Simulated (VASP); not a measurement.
A run of VASP 6.6.1 is set up as follows.

File INCAR:

```
SYSTEM = BeSe
PREC = Accurate
ENCUT = 520
EDIFF = 1E-7
ISMEAR = 0
SIGMA = 0.05
LREAL = .FALSE.
LASPH = .TRUE.
NELM = 60
ALGO = Normal
ISIF = 2
LWAVE = .FALSE.
LCHARG = .FALSE.
GGA = PE
NBANDS = 11
```

The input KPOINTS:

```
Automatic mesh
0
G
  8 8 8
  0 0 0
```

The input POSCAR:

```
BeSe
1.0
    0.0000000000      2.7568125000      2.5350000000
    2.7568125000      0.0000000000      2.5350000000
    2.7568125000      2.7568125000      0.0000000000
Be Se
1 1
Direct
    0.0000000000      0.0000000000      0.0000000000
    0.7500000000      0.7500000000      0.7500000000
```

Potentials or basis: VASP PAW PBE potentials, release 64 (Be, Se).

Launch:

```sh
$ cat potpaw_PBE.64/Be/POTCAR potpaw_PBE.64/Se/POTCAR > POTCAR
$ mpirun -np 1 vasp_std > vasp.out
```

Problem. What does it give for the pressure?

Solution. -6.3 GPa.

Problem. Predict the band gap on the k mesh.

Solution. 2.35 eV, indirect (least direct gap 3.22 eV).

Stress tensor (GPa, compression positive):
```
-8.12  0.00  0.00
 0.00 -8.12  0.00
 0.00  0.00 -2.80
```

A k mesh can miss the band edges.

Time and hardware: the PBE single point behind this (2 atoms in its input) took 12 s (wall time) on one MPI rank of AMD EPYC 9R45 (Zen 5). The host was shared with other jobs.
